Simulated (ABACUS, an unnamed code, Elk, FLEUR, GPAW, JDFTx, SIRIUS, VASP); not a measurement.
## One calculation of ZnS, 9 ways

```
Zn S
1.0
     0.00000    2.70200    2.70200
     2.70200    0.00000    2.70200
     2.70200    2.70200    0.00000
Zn S
1 1
Direct
  0.75000 0.75000 0.75000
  0.00000 0.00000 0.00000
```

Alike in all runs: task equation of state; functional PBEsol; k mesh 9 × 9 × 9; occupations fermi-dirac, width 0.05 eV; no spin polarisation; no spin-orbit coupling.

```tsv
program and potentials	plane-wave cutoff (eV)	notes	equilibrium volume (Å³/atom)	bulk modulus (GPa)
ABACUS, PseudoDojo NC SR 0.4.1 PBEsol standard, plane waves	1143	-	19.20	78.9
JDFTx, PseudoDojo-SR-PBEsol-0.4.1-standard with smoothed tails	1143	-	19.20	78.8
Elk, all-electron APW+lo, large basis	-	-	19.22	78.9
GPAW, PAW data sets generated for this functional	600	-	?	?
VASP, PBE PAW files S, Zn, 520 eV	520	potentials made for PBE	19.27	78.6
SIRIUS, PseudoDojo 0.4.1 PBEsol standard (scalar relativistic)	1152	-	19.20	78.9
unnamed code, all-electron LAPW, scalar-relativistic	-	-	19.21	78.9
FLEUR, all-electron, FLAPW	-	-	19.21	78.8
SIRIUS, all-electron FP-LAPW, apw+lo standard	-	-	19.20	80.5
```

Question: Estimate from the other rows what the run with GPAW, PAW data sets generated for this functional gave.

Answer: Equilibrium volume 19.22 Å³/atom; bulk modulus 79.0 GPa. The other rows, which needn't bracket it: equilibrium volume 19.20 to 19.27; bulk modulus 78.6 to 80.5.

Time and hardware (inputs of 2 atoms): PBEsol single point in Elk, 14 min on 4 threads. The hosts were shared.
